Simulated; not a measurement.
## InAs: the effect of functional

InAs:

```
In As
1.0
     4.28246    0.00000    0.00000
    -2.14123    3.70872    0.00000
     0.00000    0.00000    7.04121
In As
2 2
Direct
  0.33333 0.66667 0.00059
  0.66667 0.33333 0.50059
  0.33333 0.66667 0.37491
  0.66667 0.33333 0.87491
```

Measurements of this composition are mostly on another form, of space group No. 216.

The cell isn't the ideal one: volume scaled by 0.98.

Alike in all runs:

* Program: an electronic-structure code
* Task: single point
* Potentials or basis: all-electron LAPW, scalar-relativistic
* Cutoff: 258 eV (chosen from the basis error)
* Basis error allowed: 0.002 eV/atom
* k mesh: 7 × 7 × 4
* Occupations: fermi-dirac, width 0.05 eV
* Spin: no spin polarisation

| functional | gap on the mesh (eV) | pressure (GPa) |
| --- | --- | --- |
| LDA | none | -1.2 |
| PBEsol | none | 0.5 |
| r2SCAN | ? | ? |

Problem. What does the run with functional r2SCAN give?

Solution. gap on the mesh 0.24 eV; pressure 1.2 GPa.

Caveats: spin-orbit coupling is left out, which moves the levels of the heavy elements (some runs).

A gap of «none» marks a metal or a gap under the smearing width.

Wall-clock times with 4 atoms in the input: LDA single point, 30 s; PBEsol single point, 31 s; r2SCAN single point, 35 s. They ran on 2 threads of Arm Neoverse V1. Each time covers all that its run computed. The hosts were shared with other jobs. The program was a development build.
